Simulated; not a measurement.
ZrO2 — electrostatic potentials at the O nuclei

Cell: a computed structure from the Materials Project (it need not be an observed phase).

Space group Pbca (No. 61); a = 5.2188, b = 5.3104, c = 10.2164 Å.

```csv
site,Wyckoff,site symmetry,x,y,z
Zr,8c,1,0.5409,0.8412,0.1382
O9,8c,1,0.8346,0.6699,0.0338
O11,8c,1,0.2489,0.0871,0.2246
```

One atom of each set is listed.

All values are calculated (DFT, r2SCAN, plane waves and PAW (field gradients read without the response of the frozen cores, which leaves them typically 4 to 6 % off), scalar-relativistic, 500 eV cutoff, Γ-centred 5×5×3 k-points, Fermi–Dirac smearing 0.02 eV), not measured.

The potential at a nucleus is that of all electrons and the other nuclei. A higher potential binds the core electrons more strongly, so differences between sites of one element are the initial-state part of core-level shifts.

Task: Rank the O sites by the potential at the nucleus, lowest first, and give each against the lowest.
A. O9: 3 Zr at 2.06–2.15 Å
B. O11: 4 Zr at 2.19–2.23 Å

Result: A (0.00 V), B (0.51 V).

Timing: the run behind this (24 atoms in its input) took 51 s on one thread of AMD EPYC 9R14 (Zen 4), with a peak memory of 1.3 GiB. Command: `dft run input.yaml --threads 1 --pin off --max-ram 3072MiB --backend cpu --events-out ev --progress --plain --runs-dir out`. The host was shared, and the program was a development build.
